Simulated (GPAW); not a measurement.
Runs of GPAW 26.7.0 on Sb. The structure is hexagonal, space group P6_3/mmc (No. 194). Conventional cell: a = 3.355 Å, b = 3.355 Å, c = 5.470 Å, α = 90.00°, β = 90.00°, γ = 120.00°. Sb (site symmetry -6m2) has 12 Sb at 3.35 Å as nearest neighbours. This isn't the form of Sb at room conditions, which is rhombohedral.

| task | level | potentials or basis | spin | cell | k mesh | band path | band points | spin axis theta (degrees) | spin axis phi (degrees) | soc after scf | pressure (GPa) | V0 of scaled cells (Å³/atom) | B0 (GPa) |
| --- | --- | --- | --- | --- | --- | --- | --- | --- | --- | --- | --- | --- | --- |
| band structure | PBEsol | PAW data sets generated in the run's folder for this functional, pw | off | as given | 7 × 7 × 4 | GMKGALHA,LM,KH | 100 | - | - | - | -1.6 | - | - |
| band structure | PBEsol | PAW data sets generated in the run's folder for this functional, pw | SOC, no magnetisation | as given | 9 × 9 × 5 | GMKGALHA,LM,KH | 80 | 54.7 | 45 | second variation | -1.9 | - | - |
| relaxation of cell and atoms | PBEsol+D3(BJ)+ATM | PAW data sets generated in the run's folder for this functional, pw | off | relaxed | 7 × 7 × 4 | - | - | - | - | - | 0.0 | - | - |
| equation of state | LDA | the program's PAW data sets (release 1.2.1) made for this functional, pw | off | as given | 7 × 7 × 4 | - | - | - | - | - | - | (a) | 71 |
| equation of state | PBEsol | PAW data sets generated in the run's folder for this functional, pw | off | as given | 9 × 9 × 5 | - | - | - | - | - | - | 25.85 | (b) |

Alike in all rows: cutoff (eV) 600; smearing fermi-dirac 0.05 eV.

Question: Fill in the values left out.

Answer: (a) 25.56; (b) 66.

Caveats: the cell was scaled at fixed shape and fractional positions, which overstates the stiffness of a crystal with free parameters, most of all of layers and chains (some runs); spin-orbit coupling was added after a scalar SCF, so levels and gaps hold it while energy, forces, pressure and moments don't (some runs); the real-space grid changes only in steps as the cell moves (some runs); pairwise dispersion overbinds metals, which lowers pressure and volume (some runs).

Not every run made on this cell is shown here.

Cost: 5 timed runs behind this (inputs of 2 atoms) needed 61 s to 2.6 min of wall time each (median 95 s), on one thread of various Arm Neoverse and Intel Xeon processors. For example: PBEsol band structure (2 runs), 61 to 65 s each; LDA equation of state, 95 s; PBEsol equation of state, 2.6 min. The times give a sense of scale, and aren't a controlled comparison. The hosts were shared, so the times are rough.
